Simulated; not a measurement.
CaAlSiH (P3m1) from a database structure was relaxed with 5 functionals, cell and atoms free, the symmetry of the start kept (meshes: PBE 6×6×6, r2SCAN 6×6×6, PBEsol 6×6×6, LDA 6×6×6, HSE06 6×6×4). Calculated for a static, non-magnetic cell.

The PBE result:
```
Ca Al Si H
1.0
     4.14519    0.00000    0.00000
    -2.07260    3.58984    0.00000
     0.00000    0.00000    4.68818
Ca Al Si H
1 1 1 1
Direct
  0.00000 0.00000 0.00008
  0.66667 0.33333 0.45761
  0.33333 0.66667 0.56546
  0.66667 0.33333 0.08355
```

The symmetry is P3m1 (No. 156, trigonal); conventional cell a = 4.145 Å, c = 4.688 Å, 17.44 Å³ an atom. Ca has 3 H at 2.43 Å and 6 Si at 3.14–3.57 Å; Al has 1 H at 1.75 Å and 3 Si at 2.45 Å; Si has 3 Al at 2.45 Å and 6 Ca at 3.14–3.57 Å; H has 1 Al at 1.75 Å and 3 Ca at 2.43 Å.

**Question.** How does the cell change with LDA?

**Answer.** a = 4.094 Å, c = 4.439 Å; the volume differs by -7.6 % from PBE's. Ca is surrounded by 3 H at 2.38 Å and 6 Si at 3.08–3.42 Å; Al is surrounded by 1 H at 1.76 Å and 3 Si at 2.40 Å; Si is surrounded by 3 Al at 2.40 Å and 6 Ca at 3.08–3.42 Å (further sites aren't listed).

**Question.** How does the cell change with HSE06?

**Answer.** a = 4.128 Å, c = 4.717 Å; the volume differs by -0.2 % from PBE's. Ca is surrounded by 3 H at 2.42 Å and 6 Si at 3.14–3.58 Å; Al is surrounded by 1 H at 1.74 Å and 3 Si at 2.44 Å; Si is surrounded by 3 Al at 2.44 Å and 6 Ca at 3.14–3.58 Å (further sites aren't listed).

**Question.** Held at the r2SCAN cell, what mean stress does LDA find, and does its sign point to its own minimum?

**Answer.** Yes. LDA -3.15 GPa, and its relaxed volume is -7.6 % from r2SCAN's. Compression counts positive, so a positive stress asks for a larger cell.

Wall time of the runs with 4 atoms in the input: LDA single point, 11 s; PBE relaxation, 13 s; PBE band structure, 13 s; PBEsol relaxation, 17 s; LDA relaxation, 23 s; r2SCAN relaxation, 38 s; HSE06 relaxation, 4.8 min. They ran on 2 threads of Arm Neoverse N1. Launch command: `dft run input.yaml --threads 2 --pin off --max-ram 2211MiB --backend cpu --events-out ev --progress --plain --runs-dir out`. Each time covers all that its run computed. The hosts were shared, so the times are rough. The program was a development build.
